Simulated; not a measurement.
A plane-wave DFT run (scalar-relativistic PAW potentials unless the input names others): input and command.

```yaml
crystal:
  lattice:
    - [0.0, 2.4548754789, -7.5290877811]
    - [-4.2519690558, 0.0, 0.0]
    - [2.1259845279, 11.5223094475, 0.1549953567]
  atoms:
    - { symbol: Cs, position: [0.2031580662, 0.0864921672, 0.0950843344] }
    - { symbol: Cs, position: [0.2097083011, 0.7455849786, 0.4132699572] }
    - { symbol: Cs, position: [0.2162585361, 0.40467779, 0.7314555799] }
    - { symbol: Cs, position: [0.806880824, 0.2352334755, 0.392566951] }
    - { symbol: Cs, position: [0.8134310589, 0.8943262869, 0.7107525738] }
    - { symbol: Cs, position: [0.800330589, 0.5761406641, 0.0743813283] }
    - { symbol: O, position: [0.018119915, -0.0209515559, 0.8801968882] }
    - { symbol: O, position: [0.0050194451, 0.6608628214, 0.2438256427] }
    - { symbol: O, position: [0.01156968, 0.3199556327, 0.5620112655] }
basis:
  ecutwfc: 420
kpoints:
  mp_grid: { grid: [5, 8, 3] }
hamiltonian:
  xc: pbe
  dispersion: d4
scf:
  occupations: { method: gaussian, width: 0.05 }
output:
  forces: true
  eigenvalues: true
  stress: true
```

```bash
dft run input.yaml --threads 2 --pin off --max-ram 5120MiB --backend cpu --events-out ev --progress --plain --runs-dir out
```

Abridged log:
```
Warning: crystal.symmetry: narrowed to the stabiliser of the k-point mesh — unitary ops 2 → 1; excluded 1 operation that carries a point of the 5×8×3 mesh (shift [0, 0, 0]) off the mesh (the run samples exactly the mesh kpoints.mp_grid names, as under crystal.symmetry.detect: false, and its converged state has the mesh's symmetry, not the crystal's; ε∞, the Born charges and the force constants of a linear response (`dielectric:` by the response, `phonons.method: dfpt`) are averaged over those of the crystal's operations that the state keeps within a tolerance, where `mesh_tensors`, `unaveraged ...
Basis set: ecut = 420 eV, 7219 PW (Γ), exchange–correlation on 108×60×160 points (8 copies of the dense FFT grid, shifted against one another)
Bands: 45, of which v1, the nominal top of the filled ones, is band 36 counted from 1 (35 counted from 0)
Symmetry: 1 space group operations
k-points: 61 of 120 (time reversal used)
SCF iter   1: F=—  HF=-35728.914545 eV  |F-HF|=—  |Δ(HF+E_count)|=         —  Δρ=2.24e-3  dr2=4.07e-2  ethr=1.77e-3  ⟨swp⟩=10.7  Hψ=15071  notcnv=0  defer=22
SCF iter   2: F=—  HF=-35728.920077 eV  |F-HF|=—  |Δ(HF+E_count)|=   5.53e-3  Δρ=3.12e-3  dr2=4.01e-2  ethr=5.65e-5  ⟨swp⟩=2.2  Hψ=5584  notcnv=0  defer=119
SCF iter   3: F=—  HF=-35728.917089 eV  |F-HF|=—  |Δ(HF+E_count)|=   2.99e-3  Δρ=1.26e-3  dr2=1.11e-2  ethr=5.57e-5  ⟨swp⟩=2.0  Hψ=4335  notcnv=0  defer=71
automatic band count: iteration 3 solves 44 bands in place of 45: the levels show a gap, and the empty bands left out lie too high to hold charge; the band table lists the bands solved (type scf.n_extra_bands for more)
SCF iter   4: F=—  HF=-35728.917369 eV  |F-HF|=—  |Δ(HF+E_count)|=   2.80e-4  Δρ=6.20e-4  dr2=2.96e-3  ethr=1.54e-5  ⟨swp⟩=2.0  Hψ=3578  notcnv=0  defer=71
SCF iter   5: F=—  HF=-35728.917756 eV  |F-HF|=—  |Δ(HF+E_count)|=   3.87e-4  Δρ=3.93e-4  dr2=9.25e-4  ethr=4.11e-6  ⟨swp⟩=2.1  Hψ=4404  notcnv=0  defer=71
SCF iter   6: F=—  HF=-35728.917863 eV  |F-HF|=—  |Δ(HF+E_count)|=   1.07e-4  Δρ=1.26e-4  dr2=4.90e-5  ethr=1.29e-6  ⟨swp⟩=2.0  Hψ=4073  notcnv=0  defer=96
SCF iter   7: F=—  HF=-35728.917990 eV  |F-HF|=—  |Δ(HF+E_count)|=   1.27e-4  Δρ=8.21e-5  dr2=3.75e-5  ethr=6.80e-8  ⟨swp⟩=2.0  Hψ=4453  notcnv=0  defer=124
SCF iter   8: F=—  HF=-35728.917989 eV  |F-HF|=—  |Δ(HF+E_count)|=   9.40e-7  Δρ=2.61e-5  dr2=3.29e-6  ethr=5.20e-8  ⟨swp⟩=2.0  Hψ=4310  notcnv=0  defer=124
SCF iter   9: F=—  HF=-35728.917990 eV  |F-HF|=—  |Δ(HF+E_count)|=   1.91e-6  Δρ=7.06e-6  dr2=3.42e-7  ethr=4.57e-9  ⟨swp⟩=2.4  Hψ=4278  notcnv=0  defer=124
SCF iter  10: F=-35728.917991 eV  HF=-35728.917991 eV  |F-HF|=2.63e-8  |Δ(HF+E_count)|=   5.55e-7  Δρ=1.22e-6  dr2=1.13e-8  ethr=1.39e-10  ⟨swp⟩=11.3  Hψ=13232  notcnv=0
SCF 1 converged in 10 iterations: F = -35728.917991 eV  dr2 = 1.13e-8
SCF converged after 10 iterations
Free energy (F): -35728.917991 eV
Harris-Foulkes:  -35728.917991 eV  (|F-HF|=2.63e-8)
Internal energy: -35728.917991 eV  (E = F + TS)
E sigma→0 (E₀):  -35728.917991 eV
Entropy (-TS):    0.000000 eV ( 0.000 meV/atom)
Fermi energy:    4.898430 eV
  E_disp       = -0.871988  (pairwise vdW)
--- Forces (eV/Å), atoms counted from 1 ---
  atom   1  Cs     0.00000148    -0.22084163     0.02059815
  atom   2  Cs     0.00000107     0.10811982     0.02514770
  atom   3  Cs     0.00000002     0.30175273     0.17952027
  atom   4  Cs    -0.00000065     0.13531988     0.00899682
  atom   5  Cs    -0.00000235     0.20357148    -0.00098991
  atom   6  Cs     0.00000095    -0.49531419    -0.42234701
  atom   7  O     -0.00000065     0.44061834     0.20977637
  atom   8  O     -0.00000068    -0.23114193     0.00949028
  atom   9  O      0.00000043    -0.24207895    -0.03019032
--- Stress (GPa, compression-positive) ---
       -0.559176       0.000016       0.000004
        0.000016      -1.386055      -0.297538
        0.000004      -0.297538      -0.692717
  P = ⅓ Tr σ = -0.8793 GPa (-8.793 kbar)
```

Apart from outputs and empty bands, the input differs from a reference run on usual settings in hamiltonian.dispersion: not typed → "d4". The reference, at the same geometry (not necessarily relaxed), gave pressure -0.52 GPa, largest force 0.648 eV/Å, gap on the mesh 0.35 eV. This run converged in 10 SCF iterations (reference: 10) with an energy at zero smearing 96.89 meV/atom below the reference's (the Hamiltonian itself differs), pressure -0.88 GPa, largest force 0.651 eV/Å, gap on the mesh 0.35 eV.

The run took 42 s on 2 threads of Intel(R) Xeon(R) CPU @ 2.60GHz (Ice Lake), on a shared host, peak memory 1.1 GiB.